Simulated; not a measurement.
Mg2PbO4 — 25Mg nuclear quadrupole resonance

Cell: a computed structure from the Materials Project (it need not be an observed phase).

```xyz
14
Lattice="5.3633 0.0000 0.0000 0.0000 9.7731 0.0000 0.0000 0.0000 3.1865" Properties=species:S:1:pos:R:3 pbc="T T T"
Mg    0.2906    3.1002    0.0000
Mg    2.3911    7.9868    0.0000
Mg    2.9722    1.7863    0.0000
Mg    5.0727    6.6728    0.0000
Pb    0.0000    0.0000    1.5933
Pb    2.6816    4.8865    1.5933
O     0.9326    7.7861    1.5933
O     1.4221    0.4638    0.0000
O     1.2596    5.3504    0.0000
O     1.7491    2.8996    1.5933
O     3.6142    6.8735    1.5933
O     4.1037    4.4227    0.0000
O     3.9412    9.3092    0.0000
O     4.4307    1.9870    1.5933
```

Atoms are numbered from 1 in the order listed; like atoms form one site, named after its first atom.

All values are calculated (DFT, PBE, plane waves and PAW, scalar-relativistic, 420 eV cutoff, Γ-centred 5×3×8 k-points, Fermi–Dirac smearing 0.02 eV), not measured.

25Mg: I = 5/2, Q = 199.4 mb (year-2017 value). Static lattice, zero field.

Task: At which frequencies do the 25Mg NQR lines lie?

Result: For I = 5/2 and η = 0 the lines are 3|C_Q|/20 and twice that; η pulls their ratio below 2. At large η the states mix, and weaker lines appear at sums of the main ones; lines under 5 % of the strongest are left out.

| site | atoms | V_zz (10²¹ V/m²) | C_Q (MHz) | η | line frequencies (MHz) |
| --- | --- | --- | --- | --- | --- |
| Mg | 1, 2, 3, 4 | 1.50 | 7.25 | 0.90 | 1.79, 1.95, 3.74 |

The run took 31 s of wall time (31 s of CPU time) and 0.61 GiB at its peak, on 1 thread of Arm Neoverse V2 (aarch64; 8 cores open to the job, memory cap 2.5 GiB, no GPU), a shared host with a load of 0.7 a core.
